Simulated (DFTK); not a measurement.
Crystal: InP.

```
CELL_PARAMETERS angstrom
4.16811 0.00000 0.00000
-2.08406 3.60969 0.00000
0.00000 0.00000 6.83999
ATOMIC_POSITIONS crystal
In 0.33333 0.66667 0.00020
In 0.66667 0.33333 0.50020
P 0.33333 0.66667 0.37480
P 0.66667 0.33333 0.87480
```

Measurements of this composition are mostly on another form, of space group No. 216.

Base run:

| Quantity | Value |
| --- | --- |
| Program | DFTK 0.8.2 |
| Functional | TASK |
| Potentials or basis | cp2k.nc.sr.pbe.v0_1.largecore.gth (PBE, GTH, large core) |
| Cutoff | 871 eV |
| k mesh | 5 × 5 × 3 |
| Occupations | fermi-dirac, width 0.05 eV |
| Spin | no spin polarisation |

Its results: band gap on the k mesh 1.52 eV, direct.

Task: The run is repeated on the same cell with these changes: functional from TASK to PBEsol; potentials or basis from cp2k.nc.sr.pbe.v0_1.largecore.gth (PBE, GTH, large core) to SPMS 1.0 (PBE); cutoff from 871 eV to 816 eV; valence electrons from 16 to 36. What comes out?

Result: Band gap on the k mesh 0.55 eV, direct.

Caveats: spin-orbit coupling is left out, which moves the levels of the heavy elements; the program warned that the kinetic-energy density falls under its von Weizsäcker bound, which can give unphysical results (some runs); this set keeps more shells in the core, which shifts pressures and gaps (some runs).

Wall times with 4 atoms in the input: PBEsol band structure, 5.5 min; TASK band structure, 6 min. They ran on one thread of Intel Xeon 6975P-C (Granite Rapids). Launch command: `julia --threads=1 run.jl`. Each time covers all that its run computed. The hosts were shared with other jobs.
